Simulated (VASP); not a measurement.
The system is TiFe.

```xyz
2
Lattice="2.9760 0.0000 0.0000 0.0000 2.9760 0.0000 0.0000 0.0000 2.9760" Properties=species:S:1:pos:R:3 pbc="T T T"
Ti    1.4880    1.4880    1.4880
Fe    0.0000    0.0000    0.0000
```

* Program: VASP 6.6.1
* Task: relaxation of cell and atoms
* Functional: PBE
* Potentials or basis: VASP PAW PBE potentials, release 64 (Ti_sv, Fe)
* Cutoff: 600 eV
* k mesh: 12 × 12 × 12
* Occupations: methfessel-paxton, width 0.1 eV
* Spin: no spin polarisation

At the start: pressure -4.6 GPa; volume 13.18 Å³/atom.

How do energy, volume and symmetry change on relaxing?

Over 3 steps the energy falls by 4.7 meV/atom and the volume is 12.86 Å³/atom (-2.4 %); space group Pm-3m (No. 221, to 0.05 Å).

The path:
```
step  energy change (eV)  largest force (eV/Å)  pressure (GPa)  volume (Å³)
   1              0.0000                0.0000           -4.57        26.36
   2              0.0048                0.0000            6.21        24.95
   3             -0.0094                0.0000           -0.01        25.71
```

Final structure:
```
Ti Fe
1.0
     2.95150    0.00000    0.00000
     0.00000    2.95150    0.00000
     0.00000    0.00000    2.95150
Ti Fe
1 1
Direct
  0.50000 0.50000 0.50000
  0.00000 0.00000 0.00000
```

The PBE cell relaxation behind this (2 atoms in its input) needed 39 s (wall time) on one MPI rank of Intel Xeon Platinum 8488C (Sapphire Rapids). Command: `mpirun -np 1 vasp_std > vasp.out`. The host was shared with other jobs.
